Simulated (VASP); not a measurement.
Te2Pd (Merenskyite):

```
Te Pd
1.0
     4.09414    0.00000    0.00000
    -2.04707    3.54563    0.00000
     0.00000    0.00000    5.13015
Te Pd
2 1
Direct
  0.33333 0.66667 0.26717
  0.66667 0.33333 0.73283
  0.00000 0.00000 0.00000
```

The cell isn't the ideal one: a relaxed cell with its volume scaled by 1.04.

```yaml
Program: VASP 6.6.1
Task: relaxation of shape and atoms at fixed volume
Functional: PBEsol
Potentials_or_basis: VASP PAW PBE potentials, release 64 (Te, Pd)
Cutoff: 600 eV
k_mesh: 12 × 12 × 7
Occupations: methfessel-paxton, width 0.1 eV
Spin: no spin polarisation
```

At the start: pressure -3.4 GPa; volume 24.82 Å³/atom.

Question: Where does the relaxation end?

Answer: Over 4 steps the energy falls by 3.3 meV/atom; space group P-3m1 (No. 164, to 0.05 Å).

Step by step:
| step | energy change (eV) | largest force (eV/Å) | pressure (GPa) |
| --- | --- | --- | --- |
| 1 | 0.0000 | 0.2488 | -3.39 |
| 2 | -0.0058 | 0.1629 | -3.02 |
| 3 | -0.0100 | 0.0068 | -2.36 |
| 4 | -0.0100 | 0.0055 | -2.31 |

Final structure:
```
CELL_PARAMETERS angstrom
4.07569 0.00000 0.00000
-2.03784 3.52965 0.00000
0.00000 0.00000 5.17669
ATOMIC_POSITIONS crystal
Te 0.33333 0.66667 0.26062
Te 0.66667 0.33333 0.73938
Pd 0.00000 0.00000 0.00000
```

Caveat: the PAW data sets were made with another functional, which shifts forces and pressure a little.

Cost: the PBEsol relaxation behind this (3 atoms in its input) took 4.4 min (wall time) on one MPI rank of Intel Xeon Platinum 8488C (Sapphire Rapids). Launch command: `mpirun -np 1 vasp_std > vasp.out`. The host was shared with other jobs, which can slow a run.
